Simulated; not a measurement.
ThCo5: settings compared

Input:

```yaml
crystal:
  lattice:
    - [2.482427, 4.299689, 0.0]
    - [-2.482427, 4.299689, 0.0]
    - [0.0, 0.0, 3.974168]
  atoms:
    - { symbol: Co, position: [0.5, 0.5, 0.5] }
    - { symbol: Co, position: [0.5, 0.0, 0.5] }
    - { symbol: Co, position: [0.0, 0.5, 0.5] }
    - { symbol: Co, position: [0.3333, 0.3334, 0.0] }
    - { symbol: Co, position: [0.6666, 0.6667, 0.0] }
    - { symbol: Th, position: [0.0, 0.0, 0.0] }
  symmetry: { tolerance: 0.0003 }
kpoints:
  mp_grid: { grid: [4, 4, 5], shift: [0, 0, 0] }
magnetization:
  spin_polarized: false
scf:
  occupations: { method: gaussian, width: 0.0355 }
hamiltonian:
  pseudopotentials: { kind: paw }
  xc: pbesol
basis:
  ecutwfc: 420
output:
  forces: true
  stress: true
  eigenvalues: true
  write_density: true
  write_potential: true
  elf: true
  volumetric_format: npy
```

Run with:

```bash
dft run input.yaml --threads 1 --pin off --max-ram 2560MiB --backend cpu --events-out ev --progress --plain --runs-dir out
```

Origin of the cell: a database entry, scaled a little.

Output of this run (shortened):

```
Warning: the atoms were moved onto the symmetric positions of the space group found under crystal.symmetry.tolerance 3.0e-4 (fractional; no operation is sought that the atoms, as they stand i […]
Pseudopotentials: kind: paw
Pseudopotential: Co, paw, valence charge 17, recommended cutoff 420 eV (normal), Co.paw
Pseudopotential: Th, paw, valence charge 12, recommended cutoff 420 eV (normal), Th.paw
Functional definition: PBEsol
  exchange = pbesol_x
  correlation = pbesol_c
Crystal: 6 atoms, lattice volume = 84.838 Å³
Basis set: ecut = 420 eV, 1675 PW (Γ), exchange–correlation on 72×72×54 points (8 copies of the dense FFT grid, shifted against one another)
Bands: 59, of which v1, the nominal top of the filled ones, is band 49 counted from 1 (48 counted from 0)
Symmetry: 24 space group operations
Space group: P6/mmm (ITA 191), of the structure as read, at distance tolerance 1.3e-3 Å
k-points: 12 of 80
[… 5 lines left out …]
Initial density: superposition of atomic densities (neutral atoms: chi_scale 0, normalization atom), corrected by the library's trained network
Functional: x = pbesol(κ = 0.804, μ = 0.123457), c = pbesol(β = 0.046)
SCF iter   1: F=—  HF=-38521.374943 eV  Δρ=2.74e-2  dr2=4.27e-1  defer=4
SCF iter   2: F=—  HF=-38521.335980 eV  Δρ=7.17e-3  dr2=3.41e-2  defer=45
SCF iter   3: F=—  HF=-38521.333456 eV  Δρ=1.45e-3  dr2=1.97e-3  defer=48
SCF iter   4: F=—  HF=-38521.333209 eV  Δρ=4.60e-4  dr2=1.33e-4  defer=48
SCF iter   5: F=—  HF=-38521.333221 eV  Δρ=2.70e-4  dr2=4.32e-5  defer=48
SCF iter   6: F=—  HF=-38521.333249 eV  Δρ=1.39e-4  dr2=1.05e-5  defer=48
SCF iter   7: F=—  HF=-38521.333248 eV  Δρ=4.79e-5  dr2=1.95e-6  defer=48
SCF iter   8: F=—  HF=-38521.333248 eV  Δρ=1.78e-5  dr2=1.84e-7  defer=48
SCF iter   9: F=-38521.333248 eV  HF=-38521.333248 eV  Δρ=6.12e-6  dr2=2.05e-8
SCF 1 converged in 9 iterations: F = -38521.333248 eV  dr2 = 2.05e-8
SCF converged after 9 iterations
Free energy (F): -38521.333248 eV
Harris-Foulkes:  -38521.333248 eV  (|F-HF|=1.26e-8)
Internal energy: -38521.319216 eV  (E = F + TS)
E sigma→0 (E₀):  -38521.326232 eV
Entropy (-TS):   -0.014032 eV (-2.339 meV/atom)
Fermi energy:    17.320600 eV
--- Per-component energies (eV) ---
  E_band       = -1264.007709
  E_kinetic    = 2504.484309
  E_local      = -17553.147315  (includes V_loc(G=0)·N_el)
  E_nonlocal   = 2437.033603
  E_hartree    = 7518.778222
  E_xc         = -1175.730683
  E_vxc        = -1201.687376  (∫ρ·V_xc dr)
  E_paw        = -19288.326915  (= ΣΔE_a)
  E_vpaw       = -2488.236696  (= ΣTr[D̂ρ^β])
  E_aug_tail   = 0.000269  (compensation charges beyond the density's cutoff)
  E_ewald      = -12965.490131
  E_core_change = 1.079425  (= ΣΔE_core)
  E_smearing   = -0.014032  (= −TS)
  Σ components = -38521.333248   (vs F -38521.333248, Δ=0.00e0)
--- Forces (eV/Å), atoms counted from 1 ---
  atom   1  Co     0.000000     0.000000     0.000000
  atom   2  Co     0.000000     0.000000     0.000000
  atom   3  Co    -0.000000    -0.000000     0.000000
  atom   4  Co    -0.000000    -0.000000     0.000000
  atom   5  Co     0.000000     0.000000     0.000000
  atom   6  Th     0.000000     0.000000     0.000000
  max |Σ_I F_I| component: 9.25e-18 eV/Å
--- Stress (GPa, compression-positive) ---
      -13.496245       0.000000       0.000000
       -0.000000     -13.496245       0.000000
        0.000000       0.000000     -12.712863
  P = ⅓ Tr σ = -13.2351 GPa (-132.351 kbar)
```

The same input was run again with these changes:

1. `hamiltonian.xc` pbesol → revpbe; `scf.convergence.dr2_threshold` default → 1.0e-08
2. `hamiltonian.hubbard` default → { sites: [{ species: Co, l: d, u_eff: 6.0 }], double_counting: fll }
3. `scf.mixing.algorithm` default → anderson; `scf.mixing.beta` default → 0.2
4. `scf.algorithm` default → direct_min; `crystal.symmetry` { tolerance: 0.0003 } → { detect: false }; `basis.ecutwfc` 420 → "500 eV"

```tsv
run	end	SCF iterations	P (GPa)	max force component (eV/Å)	moment (μB)	ΔE(σ→0) (meV/atom)
base	converged	9	-13.24	0.000	–	0
1	converged	10	-2.79	0.000	–	–
2	converged	17	-11.28	0.000	–	–
3	converged	14	-13.24	0.000	–	0.00
4	converged	7	-13.25	0.001	–	-1.73
```

Energies are compared only where functional, datasets, charge and starting cell are the same.

Caveats of the base run: no spin polarisation, so a magnetic state may lie lower; no spin-orbit coupling, though heavy elements are present; the k mesh is coarse if the cell is a metal.

Run 1: forces of this functional can be a tenth off on datasets made under PBE.

Time of the base run: 7.9 s on 1 thread of AMD EPYC 7R43 64-Core Processor (Zen 3), on a shared host, peak memory 0.47 GiB, from the program's own first density.
